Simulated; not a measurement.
## Sc$_{2}$MnS$_{4}$, several self-consistent solutions

```
CELL_PARAMETERS angstrom
0.00000 5.30300 5.30300
5.30300 0.00000 5.30300
5.30300 5.30300 0.00000
ATOMIC_POSITIONS crystal
Sc 0.12500 0.12500 0.12500
Sc 0.62500 0.12500 0.12500
Sc 0.12500 0.12500 0.62500
Sc 0.12500 0.62500 0.12500
Mn 0.75000 0.75000 0.75000
Mn 0.50000 0.50000 0.50000
S 0.88237 0.88237 0.88237
S 0.89711 0.36763 0.36763
S 0.88237 0.88237 0.35289
S 0.36763 0.89711 0.36763
S 0.35289 0.88237 0.88237
S 0.36763 0.36763 0.36763
S 0.88237 0.35289 0.88237
S 0.36763 0.36763 0.89711
```

All energies were calculated with an electronic-structure code (PBE with U_eff = 4.0 eV on Mn d (all-electron-ortho-atomic projectors); 420 eV; 5×5×5 Γ-centred mesh; fermi-dirac occupations of width 0.050 eV). The atoms are fixed and numbered as listed; spin is collinear, without spin-orbit coupling.

The cycle has several fixed points for this cell. Moments (μB):

```
state   Mn5    Mn6  other atoms together  size of the net moment a cell
    A  0.00   0.00                  0.00                           0.00
    B  4.32  -4.32                  0.00                           0.00
    C  4.32   4.32                  0.20                          10.00
```

Site moments are taken in small spheres that don't touch (radius about 0.4 of the atom's shortest bond), so those of the magnetic atoms read low, and they needn't add up to the net moment. State A was run without spin polarisation.

Q: Rank the states by energy at zero smearing.

A: State B (antiparallel, compensated) comes first by a margin too small to trust; C (parallel moments) is level with it, A (without moments) lies 699 meV above it, all counted an atom of the cell. The two lowest differ by only 0.6 meV for each atom with a column above, which mesh or functional could overturn.

Q: What does magnetism gain here?

A: 699 meV an atom of the cell, or 4895 meV for each Mn atom, against state A, which has none. A run without spin would miss this and give wrong energies and forces. That state isn't the paramagnet, which keeps its moments, so this is no ordering energy, and a U raises it further by its penalty on part-filled orbitals.

The cell is that of a Crystallography Open Database entry, unchanged.

Caveats: only orders that fit this cell and collinear spins were tried, so the true order may need a larger cell or canted moments; atoms and cell are not relaxed, and each state would relax in its own way; the U is a value in common use, not computed for this crystal; the k mesh is coarse, so differences of a few meV are uncertain where a state is a metal; one start a pattern, so a lower state of the same pattern may exist.
